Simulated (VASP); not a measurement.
Crystal: TiSb2.

```xyz
6
Lattice="-3.3300 3.3300 2.9090 3.3300 -3.3300 2.9090 3.3300 3.3300 -2.9090" Properties=species:S:1:pos:R:3 pbc="T T T"
Ti    0.0000    0.0000    1.4545
Ti    0.0000    0.0000    4.3635
Sb    1.0094    4.3394    0.0000
Sb    2.3206    1.0094    0.0000
Sb    2.3206   -1.0094    2.9090
Sb    1.0094    2.3206    2.9090
```

* Program: VASP 6.6.1
* Task: relaxation of cell and atoms
* Functional: PBEsol
* Potentials or basis: VASP PAW PBE potentials, release 64 (Ti_sv, Sb)
* Cutoff: 600 eV
* k mesh: 8 × 8 × 8
* Occupations: gaussian, width 0.1 eV
* Spin: no spin polarisation

At the start: pressure -2.1 GPa; volume 21.51 Å³/atom.

**Question.** How do energy, volume and symmetry change on relaxing?

**Answer.** Over 7 steps the energy falls by 5.3 meV/atom and the volume is 20.99 Å³/atom (-2.4 %); space group I4/mcm (No. 140, to 0.05 Å).

Step by step:
```csv
step,energy change (eV),largest force (eV/Å),pressure (GPa),volume (Å³)
1,0.0000,0.1888,-2.10,129.03
2,-0.0173,0.1018,1.83,123.82
3,-0.0264,0.1356,0.30,125.70
4,-0.0315,0.0263,0.08,125.84
5,-0.0318,0.0060,0.02,125.88
6,-0.0318,0.0033,0.02,125.88
7,-0.0318,0.0003,-0.01,125.93
```

Final structure:
```xyz
6
Lattice="-3.3195 3.3195 2.8570 3.3195 -3.3195 2.8570 3.3195 3.3195 -2.8570" Properties=species:S:1:pos:R:3 pbc="T T T"
Ti    0.0000    0.0000    1.4285
Ti    0.0000    0.0000    4.2855
Sb    1.0165    4.3360    0.0000
Sb    2.3031    1.0165    0.0000
Sb    2.3031   -1.0165    2.8570
Sb    1.0165    2.3031    2.8570
```

Caveat: the PAW data sets were made with another functional, which shifts forces and pressure a little.

Timing: the PBEsol cell relaxation behind this (6 atoms in its input) needed 17 min of wall time on one MPI rank of Intel Xeon Platinum 8488C (Sapphire Rapids). Command: `mpirun -np 1 vasp_std > vasp.out`. The host was shared with other jobs, which can slow a run.
